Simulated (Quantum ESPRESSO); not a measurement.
A calculation with Quantum ESPRESSO 7.5 of TiPd2 (ASE script, structure typed inline):

Contents of run.py:

```python
import numpy as np
from ase.calculators.espresso import Espresso, EspressoProfile
from ase import Atoms

atoms = Atoms(['Pd', 'Pd', 'Ti'],
              cell=[[-1.637398, 1.637398, 4.388233], [1.637398, -1.637398, 4.388233], [1.637398, 1.637398, -4.388233]],
              scaled_positions=[[0.343135, 0.343135, 0.0], [0.656865, 0.656865, 0.0], [0.0, 0.0, 0.0]],
              pbc=True)

input_data = {
    'control': {'calculation': 'scf', 'prefix': 'pwscf', 'outdir': './tmp', 'tprnfor': True, 'tstress': True, 'disk_io': 'nowf'},
    'system': {'ecutwfc': 45.0, 'ecutrho': 360.0, 'nbnd': 31, 'occupations': 'smearing', 'smearing': 'fd', 'degauss': 0.00367493},
    'electrons': {'conv_thr': 6e-10, 'electron_maxstep': 120, 'mixing_beta': 0.5},
}
pseudopotentials = {'Ti': 'ti_pbesol_v1.4.uspp.F.UPF', 'Pd': 'pd_pbesol_v1.4.uspp.F.UPF'}
profile = EspressoProfile(command='mpirun -n 2 pw.x -nk 2', pseudo_dir='pseudo')
dft = Espresso(profile=profile, input_data=input_data, pseudopotentials=pseudopotentials, kpts=(11, 11, 11), koffset=(0, 0, 0))
atoms.calc = dft

print(f'energy {atoms.get_potential_energy():.8f} eV')
print('forces (eV/A)')
print(np.round(atoms.get_forces(), 6))
print('stress (eV/A^3, Voigt)')
print(np.round(atoms.get_stress(), 8))
print(f'Fermi level {dft.get_fermi_level():.4f} eV')
```

Potentials or basis: GBRV 1.5 PBEsol.

Command:

```sh
$ OMP_NUM_THREADS=1 python run.py
```

The cell comes from a database or a generator and needn't be the stable form of this composition.

Question: Write the same calculation in another form: native input, structure typed inline.

Answer: As run:

The input pw.in:

```
&CONTROL
  calculation = 'scf'
  prefix = 'pwscf'
  outdir = './tmp'
  pseudo_dir = './pseudo'
  tprnfor = .true.
  tstress = .true.
  disk_io = 'low'
/
&SYSTEM
  ibrav = 0
  celldm(1) = 8
  nat = 3
  ntyp = 2
  ecutwfc = 45
  ecutrho = 360
  nbnd = 31
  occupations = 'smearing'
  smearing = 'fd'
  degauss = 0.00367493
/
&ELECTRONS
  conv_thr = 6d-10
  electron_maxstep = 120
  mixing_beta = 0.5
/
ATOMIC_SPECIES
Pd   106.4200 pd_pbesol_v1.4.uspp.F.UPF
Ti    47.8670 ti_pbesol_v1.4.uspp.F.UPF
CELL_PARAMETERS alat
 -0.3867792221262   0.3867792221262   1.0365698176306
  0.3867792221262  -0.3867792221262   1.0365698176306
  0.3867792221262   0.3867792221262  -1.0365698176306
ATOMIC_POSITIONS crystal
Pd     0.3431350000    0.3431350000    0.0000000000
Pd     0.6568650000    0.6568650000    0.0000000000
Ti     0.0000000000    0.0000000000    0.0000000000
K_POINTS automatic
11 11 11 0 0 0
```

The input pp_density.in:

```
&INPUTPP
  prefix = 'pwscf'
  outdir = './tmp'
  filplot = 'density.dat'
  plot_num = 0
/
&PLOT
  nfile = 1
  filepp(1) = 'density.dat'
  iflag = 3
  output_format = 6
  fileout = 'density.cube'
/
```

The input pp_potential.in:

```
&INPUTPP
  prefix = 'pwscf'
  outdir = './tmp'
  filplot = 'potential.dat'
  plot_num = 11
/
&PLOT
  nfile = 1
  filepp(1) = 'potential.dat'
  iflag = 3
  output_format = 6
  fileout = 'potential.cube'
/
```

Potentials or basis: GBRV 1.5 PBEsol.

Launch:

```bash
$ OMP_NUM_THREADS=1 mpirun -n 2 pw.x -nk 2 -in pw.in > pw.out
$ OMP_NUM_THREADS=1 mpirun -n 1 pp.x -in pp_density.in > pp_density.out
$ OMP_NUM_THREADS=1 mpirun -n 1 pp.x -in pp_potential.in > pp_potential.out
```

Both were run:

|  | ASE script, structure typed inline | native input, structure typed inline |
| --- | --- | --- |
| Pressure | -8.4 GPa | -8.4 GPa |
| Largest force | 0.083 eV/Å | 0.083 eV/Å |
| Band gap on the k mesh | none (metal or under the smearing width) | none (metal or under the smearing width) |

Keys that steer only the numerical path or the files written may differ.

Of two timed runs behind this (PBEsol single point; inputs of 3 atoms), the shorter took 2 min of wall time and the longer 2.6 min, on 2 MPI ranks of Intel Xeon 6975P-C (Granite Rapids). The hosts were shared, so the times are rough.
